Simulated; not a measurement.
Write the native input for the program that does the following.

| Item | Value |
| --- | --- |
| Task | relaxation of cell and atoms |
| Functional | PBEsol |
| Potentials or basis | all-electron LAPW, scalar-relativistic |
| Basis error allowed | 0.001 eV/atom |
| k mesh | 8 × 8 × 8 |
| Occupations | fermi-dirac, width 0.05 eV |
| Spin | no spin polarisation |
| Target pressure | 20 GPa |

The system is AlAs.

```
As Al
1.0
     0.00000    2.83040    2.83040
     2.83040    0.00000    2.83040
     2.83040    2.83040    0.00000
As Al
1 1
Direct
  0.75000 0.75000 0.75000
  0.00000 0.00000 0.00000
```

One way to write it, as run:

input.yaml

```yaml
crystal:
  lattice:
    - [0.0, 2.8304, 2.8304]
    - [2.8304, 0.0, 2.8304]
    - [2.8304, 2.8304, 0.0]
  atoms:
    - { symbol: As, position: [0.75, 0.75, 0.75] }
    - { symbol: Al, position: [0.0, 0.0, 0.0] }
kpoints:
  mp_grid: { grid: [8, 8, 8] }
scf:
  occupations: { method: fermi_dirac, width: 0.05 }
hamiltonian:
  xc: pbesol
  pseudopotentials: { kind: all_electron, lapw: { basis_error: 0.001 } }
output:
  forces: true
  stress: true
relax:
  f_tol: 0.01
  max_steps: 60
  cell: { p_target: 20 }
```

Potentials or basis: all-electron LAPW, scalar-relativistic.

Launch:

```sh
$ dft run input.yaml --threads 1 --pin off --max-ram 3072MiB --backend cpu --events-out ev --progress --plain --runs-dir out
```

It gave:

```json
{"Relaxed volume": "18.93 Å³/atom", "Relaxed cell": "a = 3.769 Å, b = 3.769 Å, c = 3.769 Å, α = 60.00°, β = 60.00°, γ = 60.00°", "Space group after relaxing (to 0.05 Å)": "F-43m (No. 216)", "Energy change on relaxing (the enthalpy is what falls)": "+206.8 meV/atom", "Ionic steps": "5", "Pressure after relaxing": "20.0 GPa", "Band gap on the k mesh": "0.97 eV"}
```

Caveat: the volume moved by over 15 %.

Run time: 17 s on 1 thread of Intel(R) Xeon(R) 6975P-C (Granite Rapids), on a shared host, peak memory 0.31 GiB.
